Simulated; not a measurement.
# SrNbO3 (Pm-3m): further runs

The runs below take SrNbO3 through single point, with PBE.

Program: an electronic-structure code. These are calculated values, not measurements. Logs are shortened: lines on timing, memory, paths and dates and some standing lists are left out, and cuts for length are marked.

## (1) The crystal as given

It takes space group Pm-3m (No. 221, cubic). Conventional cell: a = 4.070 Å, b = 4.070 Å, c = 4.070 Å, α = 90.00°, β = 90.00°, γ = 90.00°. Nb (site symmetry m-3m) has 6 O at 2.03 Å as nearest neighbours. Around Sr (site symmetry m-3m) lie 12 O at 2.88 Å. O (site symmetry 4/mmm) is surrounded by 2 Nb at 2.03 Å.

The cell comes from a database or a generator and needn't be the stable form of this composition.

## (2) Single point, PBE, 12.67 Å³/atom (volume scaled by 0.94)

File input.yaml:

```yaml
crystal:
  lattice:
    - [3.9866115524, 0.0, 0.0]
    - [0.0, 3.9866115524, 0.0]
    - [0.0, 0.0, 3.9866115524]
  atoms:
    - { symbol: Nb, position: [0.0, 0.0, 0.0] }
    - { symbol: Sr, position: [0.5, 0.5, 0.5] }
    - { symbol: O, position: [0.5, 0.0, 0.0] }
    - { symbol: O, position: [0.0, 0.0, 0.5] }
    - { symbol: O, position: [0.0, 0.5, 0.0] }
kpoints:
  mp_grid: { grid: [7, 7, 7] }
scf:
  occupations: { method: fermi_dirac, width: 0.05 }
hamiltonian:
  xc: pbe
  pseudopotentials: { kind: all_electron, lapw: { basis_error: 0.001 } }
output:
  forces: true
  stress: true
  eigenvalues: true
```

Potentials or basis: all-electron LAPW, scalar-relativistic.

Started as:

```
dft run input.yaml --threads 4 --pin off --max-ram 12288MiB --backend cpu --events-out ev --progress --plain --runs-dir out
```

What it wrote:

```text
Warning: RAYON_NUM_THREADS=4 ignored (pool sized by the plan → 4); use --threads N
LAPW: plane waves up to 10.164 Å⁻¹, error target 1.0e-3 eV per atom; small_component_spin mean_spin; O in spheres of 0.925 Å, 8 of its electrons in bands, Dirac shells []; Sr in spheres of 1.068 Å, 28 of its electrons in bands, Dirac shells []; Nb in spheres of 1.068 Å, 31 of its electrons in bands, Dirac shells [] (how accurate: hamiltonian.pseudopotentials.lapw.basis_error, Limitations)
Engine: dft, aarch64-unknown-linux-gnu
Pseudopotentials: kind: all_electron
Pseudopotential: Nb, LAPW, valence charge 31, lapw/all_electron/scalar/gaussian/Nb, Koelling and Harmon's equation, gaussian nucleus
Pseudopotential: Sr, LAPW, valence charge 28, lapw/all_electron/scalar/gaussian/Sr, Koelling and Harmon's equation, gaussian nucleus
Pseudopotential: O, LAPW, valence charge 8, lapw/all_electron/scalar/gaussian/O, Koelling and Harmon's equation, gaussian nucleus
Functional definition: PBE
  parameter kappa = 0.804
  parameter beta = 0.06672455060314922
  exchange = pbe_x(kappa = kappa, mu = beta*pi^2/3)
  correlation = pbe_c(beta = beta)
Crystal: 5 atoms, lattice volume = 63.360 Å³
Basis set: ecut = 393.6063393305596 eV, 1141 PW (Γ), exchange–correlation at level 2
Bands: 50, of which v1, the nominal top of the filled ones, is band 42 counted from 1 (41 counted from 0)
Symmetry: 48 space group operations
Space group: Pm-3m (ITA 221), of the structure as read, at distance tolerance 4.0e-5 Å
k-points: 20 of 343
Non-local potential: Nb, projectors of the file, none
Non-local potential: Sr, projectors of the file, none
Non-local potential: O, projectors of the file, none
Initial density: superposition of atomic densities (chi_scale 0.1, normalization cell, long waves kept (reshape's long-wave potential 0.00 eV rms))
Initial wavefunctions: plane waves of lowest kinetic energy (no species holds an atomic orbital)
Functional: x = pbe(κ = 0.804, μ = 0.2195149727645171), c = pbe(β = 0.06672455060314922)
iter 1 solved again at ethr=1.64e-2 eV; its pass at ethr=1.00e-1 eV (dr2=1.36e1 eV) is discarded
SCF iter   1: F=—  HF=-196623.159478 eV  |F-HF|=—  |Δ(HF+E_count)|=         —  Δρ=1.35e-1  dr2=1.36e1  ethr=1.64e-2  ⟨swp⟩=2.0  Hψ=6230  notcnv=0
preconditioner: auto → Resta (q_TF=auto, 2.854 Å⁻¹)  ε∞=3.5  [insulator: Δε(μ)=0.137 eV  Ē_g=16.349 eV  σ=0.050 eV  W_gap=0.52  n_scr=26 (ndim 8)  ℏωp=26.0 eV  f_vac=0.000  D(μ)=0.97/eV (n_scr^D=6)  ε∞_Penn≈3.5]
iter 2 solved again at ethr=1.62e-4 eV; its pass at ethr=1.64e-2 eV (dr2=1.35e-1 eV) is discarded
SCF iter   2: F=—  HF=-196617.219613 eV  |F-HF|=—  |Δ(HF+E_count)|=    5.94e0  Δρ=2.43e-2  dr2=1.35e-1  ethr=1.62e-4  ⟨swp⟩=2.1  Hψ=5097  notcnv=0
preconditioner: auto → Kerker (q_TF=auto, 2.854 Å⁻¹)  [metal: Δε(μ)=0.106 eV  Ē_g=14.175 eV  σ=0.050 eV  W_gap=0.43  n_scr=26 (ndim 8)  ℏωp=26.0 eV  f_vac=0.009  D(μ)=1.09/eV (n_scr^D=6)]
SCF iter   3: F=—  HF=-196616.725529 eV  |F-HF|=—  |Δ(HF+E_count)|=   4.94e-1  Δρ=3.30e-2  dr2=8.99e-1  ethr=1.62e-4  ⟨swp⟩=3.0  Hψ=3318  notcnv=0
SCF iter   4: F=—  HF=-196616.635252 eV  |F-HF|=—  |Δ(HF+E_count)|=         —  Δρ=9.86e-3  dr2=7.78e-2  ethr=1.62e-4  ⟨swp⟩=3.0  Hψ=3303  notcnv=0
the basis was enlarged: its passes take 34.5 KiB over the memory plan, 4 of 4 planned eigensolver slots
SCF iter   5: F=—  HF=-196616.601292 eV  |F-HF|=—  |Δ(HF+E_count)|=   3.40e-2  Δρ=3.15e-3  dr2=5.89e-3  ethr=9.38e-5  ⟨swp⟩=2.8  Hψ=3044  notcnv=0
SCF iter   6: F=—  HF=-196616.595649 eV  |F-HF|=—  |Δ(HF+E_count)|=   5.64e-3  Δρ=2.13e-3  dr2=5.11e-3  ethr=7.10e-6  ⟨swp⟩=3.0  Hψ=2954  notcnv=0
SCF iter   7: F=—  HF=-196616.595098 eV  |F-HF|=—  |Δ(HF+E_count)|=   5.51e-4  Δρ=1.21e-3  dr2=1.63e-3  ethr=6.16e-6  ⟨swp⟩=2.9  Hψ=2998  notcnv=0
SCF iter   8: F=—  HF=-196616.594735 eV  |F-HF|=—  |Δ(HF+E_count)|=   3.63e-4  Δρ=7.51e-4  dr2=5.69e-4  ethr=1.96e-6  ⟨swp⟩=2.0  Hψ=2859  notcnv=0
SCF iter   9: F=—  HF=-196616.594579 eV  |F-HF|=—  |Δ(HF+E_count)|=   1.56e-4  Δρ=1.87e-4  dr2=3.33e-5  ethr=6.86e-7  ⟨swp⟩=2.5  Hψ=2876  notcnv=0
SCF iter  10: F=—  HF=-196616.594564 eV  |F-HF|=—  |Δ(HF+E_count)|=   1.49e-5  Δρ=2.77e-5  dr2=5.75e-7  ethr=4.01e-8  ⟨swp⟩=2.5  Hψ=2876  notcnv=0
SCF iter  11: F=-196616.594564 eV  HF=-196616.594564 eV  |F-HF|=3.76e-8  |Δ(HF+E_count)|=   1.69e-7  Δρ=8.45e-6  dr2=3.74e-8  ethr=6.93e-10  ⟨swp⟩=3.0  Hψ=2987  notcnv=0
SCF 1 converged in 11 iterations: F = -196616.594564 eV  dr2 = 3.74e-8
SCF converged after 11 iterations
Free energy (F): -196616.594564 eV
Harris-Foulkes:  -196616.594564 eV  (|F-HF|=3.76e-8)
Internal energy: -196616.586148 eV  (E = F + TS)
E sigma→0 (E₀):  -196616.590356 eV
Entropy (-TS):   -0.008416 eV (-1.683 meV/atom)
Fermi energy:    15.558141 eV
--- Per-component energies (eV) ---
  E_band       = -10761.107134
  E_kinetic    = 202781.033413
  E_xc         = -6806.231189
  E_electrostatic = -392591.388372  (all electrons and nuclei)
  E_smearing   = -0.008416  (= −TS)
  E_closure    = 0.000000  (closes the sum)
  E_atoms      = -196575.749161  (free atoms, spherical and without spin; not in F)
  Σ components = -196616.594564   (vs F -196616.594564, Δ=0.00e0)
  Basis errors (estimates in eV, not in F): energy 5.1e-4 per atom: plane waves 4.7e-4 (2.6e-4 summed), levels above the bands 2.7e-46, relativity 2.8e-7, radial functions 3.6e-5, core shells 1.6e-12; eigenvalues (radial functions only) 7.4e-6; not estimated: angular momenta, meshes, grids; target (lapw.basis_error) 1.0e-3; muffin-tin radii O 0.925 Å, Sr 1.068 Å, Nb 1.068 Å
--- Forces (eV/Å), atoms counted from 1 ---
  atom   1  Nb     0.00000000     0.00000000     0.00000000
  atom   2  Sr     0.00000000    -0.00000000     0.00000000
  atom   3  O      0.00000000    -0.00000000     0.00000000
  atom   4  O      0.00000000     0.00000000    -0.00000000
  atom   5  O      0.00000000    -0.00000000     0.00000000
  max |Σ_I F_I| component: 1.42e-29 eV/Å
--- Stress (GPa, compression-positive) ---
       10.842327       0.000000       0.000000
        0.000000      10.842327       0.000000
        0.000000       0.000000      10.842327
  P = ⅓ Tr σ = 10.8423 GPa (108.423 kbar)
--- Band table (eV; the first three rows and the last of 20) ---
  k-point 0: bands = ["-491.9143", "-491.9143", "-491.9143", "-421.3155", "-329.1985", "-329.1985", "-329.1985", "-313.5077", "-235.8765", "-235.8765", "-235.8765", "-178.7976", "-178.7976", "-178.7877", "-178.7877", "-178.7877", "-107.8202", "-107.8202", "-107.8188", "-107.8188", "-107.8188", "-40.9838", "-20.8648", "-17.2315", "-17.2315", "-17.2315", "-5.2072", "-4.6887", "-4.6887", "-2.8493", "-2.8493", "-2.8493", "9.7673", "9.7673", "9.7673", "10.7132", "10.7132", "10.7132", "11.4919", "11.4919", "11.4919", "14.3804", "14.3804", "14.3804", "17.3045", "17.3045", "17.5357", "18.8383", "18.8383", "20.6236"]
  k-point 1: bands = ["-491.9143", "-491.9143", "-491.9143", "-421.3155", "-329.1985", "-329.1985", "-329.1985", "-313.5077", "-235.8765", "-235.8765", "-235.8765", "-178.7976", "-178.7976", "-178.7877", "-178.7877", "-178.7877", "-107.8202", "-107.8202", "-107.8188", "-107.8188", "-107.8188", "-40.9832", "-20.8626", "-17.2662", "-17.2303", "-17.2303", "-5.2189", "-4.6827", "-4.5725", "-2.8440", "-2.8440", "-2.7472", "9.4401", "9.7108", "9.7108", "10.4540", "10.4540", "10.5605", "10.8245", "11.4153", "11.4153", "14.4340", "14.9370", "14.9370", "17.6010", "17.6318", "17.9825", "18.8420", "19.6103", "20.4452"]
  k-point 2: bands = ["-491.9143", "-491.9143", "-491.9143", "-421.3155", "-329.1985", "-329.1985", "-329.1985", "-313.5077", "-235.8765", "-235.8765", "-235.8765", "-178.7976", "-178.7976", "-178.7877", "-178.7877", "-178.7877", "-107.8202", "-107.8202", "-107.8188", "-107.8188", "-107.8188", "-40.9819", "-20.8576", "-17.3425", "-17.2274", "-17.2274", "-5.3449", "-4.6694", "-4.1551", "-2.8319", "-2.8319", "-2.5426", "8.4403", "9.5769", "9.5769", "9.9525", "9.9840", "9.9840", "10.2513", "11.3309", "11.3309", "14.5623", "16.0748", "16.0748", "18.3168", "18.3685", "18.8508", "19.1093", "20.0549", "20.9466"]
  k-point 19: bands = ["-491.9143", "-491.9143", "-491.9143", "-421.3155", "-329.1985", "-329.1985", "-329.1985", "-313.5077", "-235.8765", "-235.8765", "-235.8765", "-178.7976", "-178.7976", "-178.7877", "-178.7877", "-178.7877", "-107.8202", "-107.8202", "-107.8188", "-107.8188", "-107.8188", "-40.9752", "-20.8218", "-17.3972", "-17.3967", "-17.3967", "-3.8780", "-3.7524", "-3.7524", "-3.0169", "-3.0169", "-2.8991", "7.3723", "7.3723", "7.8998", "7.9994", "8.0723", "8.0723", "11.7242", "11.7242", "11.8000", "18.0563", "18.2004", "18.2004", "18.9580", "18.9580", "19.1187", "21.2400", "21.2400", "21.5788"]
```

Wall time 9.4 s (4 threads of Arm Neoverse V2, shared host); peak memory 0.5 GiB.

Results:

```yaml
Free_energy: -196616.5946 eV
Pressure: 10.8 GPa
Band_gap_on_the_k_mesh: none (metal or under the smearing width)
```

Caveat: an odd number of electrons without spin polarisation forces a metal; a magnetic or distorted state may lie lower.

## (3) Single point, PBE, 12.94 Å³/atom (volume scaled by 0.96)

Changes to input.yaml since step 2:

```diff
@@ -2,5 +2,5 @@
   lattice:
-    - [3.9866115524, 0.0, 0.0]
-    - [0.0, 3.9866115524, 0.0]
-    - [0.0, 0.0, 3.9866115524]
+    - [4.0146872067, 0.0, 0.0]
+    - [0.0, 4.0146872067, 0.0]
+    - [0.0, 0.0, 4.0146872067]
   atoms:
```

Potentials or basis: all-electron LAPW, scalar-relativistic.

Started as:

```
dft run input.yaml --threads 4 --pin off --max-ram 12288MiB --backend cpu --events-out ev --progress --plain --runs-dir out
```

It took 9.8 s on 4 threads of Arm Neoverse V2, shared host; peak memory 0.51 GiB.

Results (log left out):

* Free energy: -196616.6668 eV
* Pressure: 6.4 GPa
* Band gap on the k mesh: none (metal or under the smearing width)

Caveat: an odd number of electrons without spin polarisation forces a metal; a magnetic or distorted state may lie lower.

## (4) Single point, PBE, 13.21 Å³/atom (volume scaled by 0.98)

Changes to input.yaml since step 3:

```diff
@@ -2,5 +2,5 @@
   lattice:
-    - [4.0146872067, 0.0, 0.0]
-    - [0.0, 4.0146872067, 0.0]
-    - [0.0, 0.0, 4.0146872067]
+    - [4.0423755796, 0.0, 0.0]
+    - [0.0, 4.0423755796, 0.0]
+    - [0.0, 0.0, 4.0423755796]
   atoms:
```

Started as:

```
dft run input.yaml --threads 4 --pin off --max-ram 12288MiB --backend cpu --events-out ev --progress --plain --runs-dir out
```

Wall time 10 s (4 threads of Arm Neoverse V2, shared host); peak memory 0.49 GiB.

The run converged. Its results:

```
Free energy            : -196616.7038 eV
Pressure               : 2.4 GPa
Band gap on the k mesh : none (metal or under the smearing width)
```

Caveat: an odd number of electrons without spin polarisation forces a metal; a magnetic or distorted state may lie lower.

## (5) Single point, PBE, 13.48 Å³/atom

Changes to input.yaml since step 4:

```diff
@@ -2,5 +2,5 @@
   lattice:
-    - [4.0423755796, 0.0, 0.0]
-    - [0.0, 4.0423755796, 0.0]
-    - [0.0, 0.0, 4.0423755796]
+    - [4.0696897567, 0.0, 0.0]
+    - [0.0, 4.0696897567, 0.0]
+    - [0.0, 0.0, 4.0696897567]
   atoms:
```

Started as:

```
dft run input.yaml --threads 4 --pin off --max-ram 12288MiB --backend cpu --events-out ev --progress --plain --runs-dir out
```

It took 9.5 s on 4 threads of Arm Neoverse V2, shared host; peak memory 0.5 GiB.

It converged, with:

```
Free energy            : -196616.7091 eV
Pressure               : -1.1 GPa
Band gap on the k mesh : none (metal or under the smearing width)
```

Caveat: an odd number of electrons without spin polarisation forces a metal; a magnetic or distorted state may lie lower.

## (6) Single point, PBE, 13.75 Å³/atom (volume scaled by 1.02)

Changes to input.yaml since step 5:

```diff
@@ -2,5 +2,5 @@
   lattice:
-    - [4.0696897567, 0.0, 0.0]
-    - [0.0, 4.0696897567, 0.0]
-    - [0.0, 0.0, 4.0696897567]
+    - [4.09664213, 0.0, 0.0]
+    - [0.0, 4.09664213, 0.0]
+    - [0.0, 0.0, 4.09664213]
   atoms:
```

Potentials or basis: all-electron LAPW, scalar-relativistic.

Started as:

```
dft run input.yaml --threads 4 --pin off --max-ram 12288MiB --backend cpu --events-out ev --progress --plain --runs-dir out
```

It took 9.4 s on 4 threads of Arm Neoverse V2, shared host; peak memory 0.52 GiB.

It converged, with:

```yaml
Free_energy: -196616.6860 eV
Pressure: -4.3 GPa
Band_gap_on_the_k_mesh: none (metal or under the smearing width)
```

Caveat: an odd number of electrons without spin polarisation forces a metal; a magnetic or distorted state may lie lower.

## (7) Single point, PBE, 14.02 Å³/atom (volume scaled by 1.04)

Changes to input.yaml since step 6:

```diff
@@ -2,5 +2,5 @@
   lattice:
-    - [4.09664213, 0.0, 0.0]
-    - [0.0, 4.09664213, 0.0]
-    - [0.0, 0.0, 4.09664213]
+    - [4.1232444476, 0.0, 0.0]
+    - [0.0, 4.1232444476, 0.0]
+    - [0.0, 0.0, 4.1232444476]
   atoms:
```

Started as:

```
dft run input.yaml --threads 4 --pin off --max-ram 12288MiB --backend cpu --events-out ev --progress --plain --runs-dir out
```

Wall time 9.9 s (4 threads of Arm Neoverse V2, shared host); peak memory 0.5 GiB.

The run converged. Its results:

```yaml
Free_energy: -196616.6375 eV
Pressure: -7.2 GPa
Band_gap_on_the_k_mesh: none (metal or under the smearing width)
```

Caveat: an odd number of electrons without spin polarisation forces a metal; a magnetic or distorted state may lie lower.

## (8) Single point, PBE, 14.29 Å³/atom (volume scaled by 1.06)

Changes to input.yaml since step 7:

```diff
@@ -2,5 +2,5 @@
   lattice:
-    - [4.1232444476, 0.0, 0.0]
-    - [0.0, 4.1232444476, 0.0]
-    - [0.0, 0.0, 4.1232444476]
+    - [4.1495078592, 0.0, 0.0]
+    - [0.0, 4.1495078592, 0.0]
+    - [0.0, 0.0, 4.1495078592]
   atoms:
```

Started as:

```
dft run input.yaml --threads 4 --pin off --max-ram 12288MiB --backend cpu --events-out ev --progress --plain --runs-dir out
```

It took 9.8 s on 4 threads of Arm Neoverse V2, shared host; peak memory 0.5 GiB.

Results (log left out):

```yaml
Free_energy: -196616.5662 eV
Pressure: -9.7 GPa
Band_gap_on_the_k_mesh: none (metal or under the smearing width)
```

Caveat: an odd number of electrons without spin polarisation forces a metal; a magnetic or distorted state may lie lower.
